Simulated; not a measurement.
Method: DFT PBE, scalar-relativistic, plane waves, PAW. Settings: cutoff 420 eV, Γ-centred meshes spaced at most about 0.3 Å⁻¹, and about 0.25 Å⁻¹ or finer for metals (2π included), Gaussian smearing. Spin is collinear.

Each guess is relaxed in cell and atoms at zero pressure, on a coarse mesh first where it starts far from rest and then on a converged one. The steps can't lower the symmetry of the start, but it can rise. Energies are static (0 K, no zero-point motion).

Two unrelaxed guesses for NbTe4:

A.

```
CELL_PARAMETERS angstrom
5.32160 0.00000 0.00000
0.00000 5.32160 0.00000
0.00000 0.00000 5.32160
ATOMIC_POSITIONS crystal
Nb 0.50000 0.50000 0.50000
Te 0.50000 0.00000 0.00000
Te 0.00000 0.50000 0.00000
Te 0.00000 0.00000 0.50000
Te 0.00000 0.00000 0.00000
```

B.

```
CELL_PARAMETERS angstrom
5.58031 0.00000 0.00000
-2.79015 4.83269 0.00000
0.00000 0.00000 6.20511
ATOMIC_POSITIONS crystal
Nb 0.00000 0.00000 0.50000
Te 0.50000 0.00000 0.50000
Te 0.00000 0.50000 0.50000
Te 0.50000 0.50000 0.50000
Te 0.00000 0.00000 0.00000
```

Question: Which guess leads to the lower structure, and by how much?

Answer: B ends lower, by 0.86 eV/atom. A: Pm-3m at 30.1 Å³/atom → Pm-3m at 36.5 Å³/atom; B: P6/mmm at 33.5 Å³/atom → P6/mmm at 35.6 Å³/atom. Counting Te atoms around Nb (those within 1.25 times the shortest such distance or 1.15 times the sum of covalent radii, 1.27 where that leaves under three; a plus sign parts nearer from farther groups; the shortest distance is added where it exceeds 1.18 times the sum of covalent radii), the end of A has Nb 12+8 from 4.0 Å and the end of B has Nb 2+6. The end of A holds Te–Te bonds in all directions (shortest 2.84 Å); in the end of B the shortest Te–Te distance is 3.10 Å, near bonding range too. End of A. Conventional cell: a = 5.671 Å. Nb is surrounded by 12 Te at 4.01 Å and 8 Te at 4.91 Å; around Te on a site of symmetry m-3m lie 6 Te at 2.84 Å; Te on a site of symmetry 4/mmm has 2 Te at 2.84 Å, 4 Nb at 4.01 Å and 8 Te at 4.01 Å. End of B. Conventional cell: a = 6.205 Å, c = 5.341 Å. Around Nb lie 2 Te at 2.67 Å and 6 Te at 3.10 Å; Te on a site of symmetry mmm has 4 Te at 3.10 Å and 2 Nb at 3.10 Å; around Te on a site of symmetry 6/mmm lie 2 Nb at 2.67 Å.

Ends held by symmetry can be saddle points. Neither end is the lowest form computed: that has space group P4/mcc (No. 124), is reached from a cell as deposited in COD and lies 0.59 eV/atom below the better end. Even the lowest of the cells shown lies +0.27 eV/atom against the elements. These runs have no spin–orbit coupling, which can matter for Te. The magnetic state reached may not be the lowest. Some structure types and database cells were kept out of the candidates from the start, so a known form may be missing.
